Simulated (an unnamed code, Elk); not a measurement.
# Spin–orbit splittings in ScS

```xyz
2
Lattice="0.0000 2.6088 2.6088 2.6088 0.0000 2.6088 2.6088 2.6088 0.0000" Properties=species:S:1:pos:R:3 pbc="T T T"
Sc    2.6088    2.6088    2.6088
S     0.0000    0.0000    0.0000
```

Atom numbers follow the list: Sc1, S2.

The conventional cell has a = 5.218 Å, b = 5.218 Å, c = 5.218 Å, α = 90.00°, β = 90.00°, γ = 90.00°. Sc (atom 1) is surrounded by 6 S at 2.61 Å. S (atom 2) has 6 Sc at 2.61 Å as nearest neighbours.

Structure from Materials Project entry mp-1476 (possibly hypothetical), not relaxed further.

Spin polarisation is left out, and whether a magnetic state lies lower isn't shown here.

All numbers are computed: DFT, PBE, all-electron APW+lo, Dirac cores, scalar-relativistic bands (Elk 11.2.3 with local patches); DFT, PBE, all-electron APW+lo, Dirac cores, scalar-relativistic bands with second-variational spin-orbit coupling (Elk 11.2.3 with local patches).

Numerical set-up: a Γ-centred 10×10×10 k mesh, Fermi–Dirac smearing of 0.0272 eV, R·Kmax = 8 on the mean sphere radius, lmax = 10, no spin polarisation; Elk's stock basis has no local orbital for empty d or f shells, so empty levels can lie too high; the unnamed code's LAPW agrees with Elk's plain run of this crystal in finding no gap (where the two part, Elk's levels and gaps are left out).

Levels between -8 and 5 eV, each run counted from its own valence-band top where it has a gap, else its Fermi level. Scalar levels are listed once for both spins; with the coupling every spinor state is counted. Levels near the edges of the range can cross them.

(1) At Γ (0.000, 0.000, 0.000) the scalar-relativistic levels are -3.11 (×3), -0.35 (×3), 0.16 (×2), 2.31. What are they with spin–orbit coupling?

(2) At L (0.500, 0.500, 0.500) the scalar-relativistic levels are -7.51, -5.03 (×2), 1.64 (×2), 1.87, 2.30, 4.37 (×2). What are they with spin–orbit coupling?

Answers

(1) -3.18 (×2), -3.07 (×4), -0.35 (×4), -0.34 (×2), 0.16 (×4), 2.31 (×2).

(2) -7.51 (×2), -5.05 (×2), -5.01 (×2), 1.64 (×4), 1.87 (×2), 2.30 (×2), 4.36 (×2), 4.38 (×2).

Wall time of the runs with 2 atoms in the input: unnamed code, 10 s. They ran on one thread (processor not recorded). The unnamed code was a development build.
